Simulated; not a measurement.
# A run on Li₃BN₂

```yaml
crystal:
  lattice:
    - [-3.316156, 3.316156, 5.184703]
    - [3.316156, -3.316156, 5.184703]
    - [3.316156, 3.316156, -5.184703]
  atoms:
    - { symbol: Li, position: [0.626166, 0.626166, 0.0] }
    - { symbol: Li, position: [0.376166, 0.876166, 0.5] }
    - { symbol: Li, position: [0.123834, 0.623834, 0.5] }
    - { symbol: Li, position: [0.373834, 0.373834, 0.0] }
    - { symbol: Li, position: [0.775814, 0.775814, 0.551628] }
    - { symbol: Li, position: [0.525814, 0.474186, 0.5] }
    - { symbol: Li, position: [0.974186, 0.025814, 0.5] }
    - { symbol: Li, position: [0.224186, 0.224186, 0.448372] }
    - { symbol: Li, position: [0.974186, 0.474186, 0.948372] }
    - { symbol: Li, position: [0.224186, 0.775814, 0.0] }
    - { symbol: Li, position: [0.775814, 0.224186, 0.0] }
    - { symbol: Li, position: [0.525814, 0.025814, 0.051628] }
    - { symbol: B, position: [0.852984, 0.852984, 0.0] }
    - { symbol: B, position: [0.602984, 0.102984, 0.5] }
    - { symbol: B, position: [0.897016, 0.397016, 0.5] }
    - { symbol: B, position: [0.147016, 0.147016, 0.0] }
    - { symbol: "N", position: [0.051406, 0.848371, 0.203035] }
    - { symbol: "N", position: [0.598371, 0.895336, 0.296965] }
    - { symbol: "N", position: [0.598371, 0.301406, 0.703035] }
    - { symbol: "N", position: [0.698594, 0.401629, 0.296965] }
    - { symbol: "N", position: [0.104664, 0.401629, 0.703035] }
    - { symbol: "N", position: [0.151629, 0.354664, 0.203035] }
    - { symbol: "N", position: [0.151629, 0.948594, 0.796965] }
    - { symbol: "N", position: [0.645336, 0.848371, 0.796965] }
kpoints:
  mp_grid: { grid: [6, 6, 6] }
scf:
  occupations: { method: fermi_dirac, width: 0.02 }
  mixing: { algorithm: broyden, beta: 1.5, ndim: 1, preconditioner: none }
  max_iter: 50
hamiltonian:
  xc: pbe
  pseudopotentials: { kind: paw }
output:
  forces: true
  stress: true
  populations: true
  efg:
    quadrupole_moments_barn: { Li: -0.0401, B: 0.04059, "N": 0.02044 }
    contact_densities: true
```

```sh
dft run input.yaml --threads 1 --pin off --max-ram 2560MiB --backend cpu --events-out ev --progress --plain --runs-dir out
```

**Question.** Does this calculation finish, and if not, why?

**Answer.** The input was rejected before any iteration. The input holds mixing far too strong. The program says:

```
Error: invalid value for `scf.mixing.beta`: must be finite and in (0, 1]; got 1.5
```

Against a sound input the change was `scf.mixing`: not typed → {algorithm: broyden, beta: 1.5, ndim: 1, preconditioner: none}; `scf.max_iter`: not typed → 50.

With the sound settings the run converges and gives V_zz (10²¹ V/m²) Li1 -0.49 (η 0.07), Li5 -0.047 (η 0.47), B -3.33 (η 0.02), N 1.03 (η 0.10); a site carries the number of its first atom in the input. With these PAW files V_zz is typically within 2 to 3 % of all-electron values, but misses above 10 % occur on Li.
